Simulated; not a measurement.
**Ag₃Sb: what symmetry allows forces and stress to be**

```yaml
crystal:
  lattice:
    - [2.99000, 0.00000, 0.00000]
    - [0.00000, 4.82000, 0.00000]
    - [0.00000, 0.00000, 5.22500]
  atoms:
    - { symbol: Ag, position: [0.57525, 0.00000, 0.50000] }
    - { symbol: Ag, position: [0.00000, 0.50000, 0.35000] }
    - { symbol: Ag, position: [0.50000, 0.50000, 0.83000] }
    - { symbol: Sb, position: [0.00000, 0.00000, 0.00000] }
```

The calculation used DFT PBE, scalar-relativistic, plane waves, PAW.

Settings: cutoff 420 eV, Γ-centred mesh 14×10×8 on the computed 4-atom cell, Gaussian smearing of 0.10 eV; no spin polarisation.

This distorted cell has space group Pm, with 2 operations.

**Question.** Without a calculation: in which directions can each atom feel a force?

**Answer.** A force must be left unchanged by every operation that keeps its atom in place, so it lies in the space that those operations leave fixed. Atoms that the group maps onto each other feel forces of one size.
```csv
atom,site symmetry,operations at the site,equivalent to atom,allowed force (Cartesian)
Ag1,m,2,1,"in the plane normal to (0.00, 1.00, 0.00)"
Ag2,m,2,2,"in the plane normal to (0.00, 1.00, 0.00)"
Ag3,m,2,3,"in the plane normal to (0.00, 1.00, 0.00)"
Sb4,m,2,4,"in the plane normal to (0.00, 1.00, 0.00)"
```

That leaves 8 independent force components of 12, tied by 2 conditions that the forces sum to zero, so 6 remain. A relaxation in this cell that keeps the symmetry moves the atoms in these directions alone.

**Question.** And the stress tensor?

**Answer.** It must be invariant under the point group, which leaves 4 independent components: yz, xy vanish.

**Question.** Do the computed values obey this?

**Answer.** Yes. Forces (eV/Å):
```
Ag1 -0.333  0.000  0.004
Ag2  0.229  0.000 -0.131
Ag3 -0.003  0.000 -0.127
Sb4  0.107  0.000  0.254
```

Stress (GPa, compression positive, xx yy zz yz xz xy): 8.85 5.55 5.58 0.00 -0.38 0.00. The program imposes the same operations on density, forces and stress, so this confirms the analysis and is no independent test of the calculation.

Timing: the PBE single point behind this (4 atoms in its input) took 2.6 min on one thread (processor not recorded). The program was a development build.
